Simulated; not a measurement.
Crystal: BW.

```
CELL_PARAMETERS angstrom
1.58091 -4.24112 0.00000
1.58091 4.24112 0.00000
0.00000 0.00000 3.09513
ATOMIC_POSITIONS crystal
W 0.14461 0.85539 0.25000
W 0.85539 0.14461 0.75000
B 0.43898 0.56102 0.25000
B 0.56102 0.43898 0.75000
```

The cell comes from a database or a generator and needn't be the stable form of this composition.

A run of the program on this cell left the log below. Logs are shortened: lines on timing, memory, paths and dates and some standing lists are left out, and cuts for length are marked.

```text
Warning: RAYON_NUM_THREADS=2 ignored (pool sized by the plan → 2); use --threads N
LAPW: plane waves up to 8.381 Å⁻¹, error target 2.0e-3 eV per atom; small_component_spin mean_spin; B in spheres of 0.889 Å, 5 of its electrons in bands, Dirac shells []; W in spheres of 1.364 Å, 38 of its electrons in bands, Dirac shells [] (how accurate: hamiltonian.pseudopotentials.lapw.basis_error, Limitations)
Engine: dft, aarch64-unknown-linux-gnu
Pseudopotentials: kind: all_electron
Pseudopotential: W, LAPW, valence charge 38, lapw/all_electron/scalar/gaussian/W, Koelling and Harmon's equation, gaussian nucleus
Pseudopotential: B, LAPW, valence charge 5, lapw/all_electron/scalar/gaussian/B, Koelling and Harmon's equation, gaussian nucleus
Functional definition: PBEsol
  exchange = pbesol_x
  correlation = pbesol_c
[... 124 lines left out ...]
--- Forces (eV/Å), atoms counted from 1 ---
  atom   1  W      0.00000000    -0.01454837     0.00000000
  atom   2  W      0.00000000     0.01454837     0.00000000
  atom   3  B      0.00000000     0.03733011     0.00000000
  atom   4  B      0.00000000    -0.03733011     0.00000000
  max |Σ_I F_I| component: 0.00e0 eV/Å
--- Band table (eV; the first three rows and the last of 125) ---
  k-point 0: bands = ["-206.6632", "-206.6632", "-206.6516", "-206.6516", "-206.6351", "-206.6351", "-206.6350", "-206.6350", "-206.6316", "-206.6316", "-146.5546", "-146.5493", "-47.8269", "-47.7213", "-12.5283", "-12.1412", "-12.1400", "-11.9137", "-11.7374", "-11.7207", "-2.0258", "-2.0244", "-2.0230", "-2.0213", "-2.0201", "-2.0195", "-2.0193", "-2.0137", "-2.0079", "-2.0005", "-1.9999", "-1.9981", "-1.9945", "-1.9787", "12.5356", "17.7250", "21.1883", "21.6692", "22.0256", "22.1759", "23.8891", "25.4178", "25.9988", "26.7102", "27.8819", "27.8827", "28.9589", "30.7573", "30.8191", "34.0058", "34.1487", "34.1994"]
  k-point 1: bands = ["-206.6632", "-206.6632", "-206.6516", "-206.6516", "-206.6351", "-206.6351", "-206.6350", "-206.6350", "-206.6316", "-206.6316", "-146.5544", "-146.5495", "-47.8223", "-47.7230", "-12.5030", "-12.1672", "-12.1305", "-11.9166", "-11.7862", "-11.7393", "-2.0260", "-2.0255", "-2.0238", "-2.0217", "-2.0214", "-2.0183", "-2.0181", "-2.0131", "-2.0071", "-2.0001", "-1.9989", "-1.9979", "-1.9958", "-1.9790", "12.7472", "17.9245", "20.7019", "21.8365", "21.8799", "22.3596", "23.6558", "24.8341", "25.9793", "26.9517", "27.7883", "27.9622", "28.8771", "31.1007", "31.8228", "33.5559", "33.8645", "34.4481"]
  k-point 2: bands = ["-206.6632", "-206.6632", "-206.6516", "-206.6516", "-206.6351", "-206.6351", "-206.6350", "-206.6350", "-206.6316", "-206.6316", "-146.5540", "-146.5499", "-47.8094", "-47.7285", "-12.4322", "-12.2310", "-12.1012", "-11.9265", "-11.9104", "-11.7952", "-2.0287", "-2.0264", "-2.0251", "-2.0238", "-2.0231", "-2.0180", "-2.0144", "-2.0107", "-2.0052", "-2.0005", "-1.9986", "-1.9976", "-1.9953", "-1.9799", "13.3503", "18.4180", "19.6419", "21.5779", "22.2437", "22.6769", "23.0219", "23.6521", "26.2045", "27.5636", "27.9576", "28.2159", "28.9347", "31.3462", "32.6722", "33.4582", "33.7225", "35.1424"]
  k-point 124: bands = ["-206.6632", "-206.6632", "-206.6516", "-206.6516", "-206.6351", "-206.6351", "-206.6350", "-206.6350", "-206.6316", "-206.6316", "-146.5524", "-146.5515", "-47.7661", "-47.7579", "-12.5615", "-12.5390", "-12.0280", "-11.9648", "-11.7911", "-11.7697", "-2.0276", "-2.0268", "-2.0249", "-2.0244", "-2.0232", "-2.0204", "-2.0108", "-2.0079", "-2.0038", "-2.0006", "-1.9996", "-1.9989", "-1.9934", "-1.9877", "15.6784", "16.5964", "20.2457", "21.2410", "22.6440", "22.8429", "23.0084", "23.7143", "25.2238", "26.1968", "26.5299", "27.2498", "28.8833", "29.3217", "35.2935", "35.4001", "35.7087", "36.4879"]
--- Phonons: 6 displaced members + reference (amplitude 0.01 Å, Σ member SCF iterations 53) ---
  symmetry images taken by strict's conditions (phonons.symmetry_images: auto; settled by no image being taken that strict refuses)
  ASR residual: 1.725e-3 → 0.000e0 eV/Å²; symmetrization residual: 4.249e-3 eV/Å²
  largest component of a force at the reference: 3.7e-2 eV/Å
  ASR residual per site (eV/Å²): 1.41e-3 1.41e-3 1.72e-3 1.72e-3
  Γ frequencies (cm⁻¹): 0.00 0.00 0.00 158.53 167.01 207.79 475.36 486.65 562.98 577.33 580.20 658.44
  density of states and harmonic sums: on the 21×21×20 q-mesh, interpolated from the force constants of a 1×1×1 supercell (no non-analytic term)
  largest difference from the sums on the solved wave vectors: F 4.75e-1 eV, S 7.33e-4 and C_V 2.58e-4 eV/K
  zero-point energy: 0.259265 eV/cell   skipped modes (ω ≤ 0): 3   left out of the sums: 2.83e-5 of the cell's modes: C_V's classical limit lies that fraction below 3 k_B per atom; for a crystal, a wire or a layer, F and S can be off by more, and a phonons.interpolated_qmesh denser along its periods is the remedy for the sampling
```

Task: Write the input and the command behind it.

Result: Phonons with PBEsol, no spin polarisation. The files as run (others can give the same):

input.yaml
```yaml
crystal:
  lattice:
    - [1.58090606, -4.24111568, 0.0]
    - [1.58090606, 4.24111568, 0.0]
    - [0.0, 0.0, 3.0951265]
  atoms:
    - { symbol: W, position: [0.14461477, 0.85538523, 0.25] }
    - { symbol: W, position: [0.85538523, 0.14461477, 0.75] }
    - { symbol: B, position: [0.43897816, 0.56102184, 0.25] }
    - { symbol: B, position: [0.56102184, 0.43897816, 0.75] }
kpoints:
  mp_grid: { grid: [9, 9, 9] }
scf:
  occupations: { method: fermi_dirac, width: 0.05 }
hamiltonian:
  xc: pbesol
  pseudopotentials: { kind: all_electron, lapw: { basis_error: 0.002 } }
output: {}
phonons:
  method: fd
  supercell: [1, 1, 1]
```

Potentials or basis: all-electron LAPW, scalar-relativistic.
The run is started by
```bash
$ dft run input.yaml --threads 2 --pin off --max-ram 8192MiB --backend cpu --events-out ev --progress --plain --runs-dir out
```

Caveat: a metal's response needs a denser mesh.

Run time: the PBEsol phonon run behind this took 11 min (wall time) on 2 threads of Arm Neoverse V2, with a peak memory of 1.2 GiB. The host was shared, so the time is rough. The program was a development build.
